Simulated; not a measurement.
# YSb: enthalpy against pressure

YSb, Fm-3m, a = 6.117 Å. The structure is a COD entry; whether it is the stable form wasn't checked. The program: PBEsol, PAW, 420 eV, Γ-centred 12×12×12 mesh on 2 atoms, Gaussian smearing 0.10 eV; no spin polarisation. Cell and atoms are relaxed at each pressure, and no other structure is tried, so the rows at high pressure may lie past a change of phase. y is the enthalpy over the state at zero pressure; there V0 = 28.611 Å³/atom. The pressures are the targets, met within 0.03 GPa.

```
P (GPa) y (eV/atom)
   -3.0      -0.5491
    0.0       0.0000
    3.0       0.5243
    8.0            ?
   15.0       2.4490
   30.0       4.6001
   60.0       8.4021
```

Fit y = c1 P + c2 P² + c3 P³ to the other rows, say what c1 and c2 mean, and predict the missing value.

Least squares on the rows shown. y = 0.17683 P − 0.00095940 P² + 5.7698×10⁻⁶ P³. Since dH/dP = V, c1 is V0: 0.17683 eV/GPa × 160.2 = 28.328 Å³ against 28.611; c2 = −V0/(2B0) gives B0 = 92 GPa, where a Birch–Murnaghan fit to the volumes of the same runs (not shown) gives 66 GPa: a cubic over this range folds the higher terms into c2. Above P = −c2/(3 c3) = 55 GPa the cubic's slope, the volume, would rise with pressure, so the form fails there. At P = 8.0 the fit asked for gives 1.3562 eV/atom. The run gave 1.3553 eV/atom, so the fit is 0.0009 eV/atom too high, within the rms miss on the fitted rows (0.0057 eV/atom).

The mesh isn't the same in all rows (12×12×12, 14×14×14).

Cost: 7 of the runs behind this (inputs of 2 atoms) took 11 to 23 s of wall time each (median 13 s), on one thread of Arm Neoverse V2. Of these: PBEsol cell relaxation, 16 s. Launch command: `dft run input.yaml --threads 1 --pin off --max-ram 2560MiB --backend cpu --events-out ev --progress --plain --runs-dir out`. The hosts were shared, so the times are rough. The program was a development build.
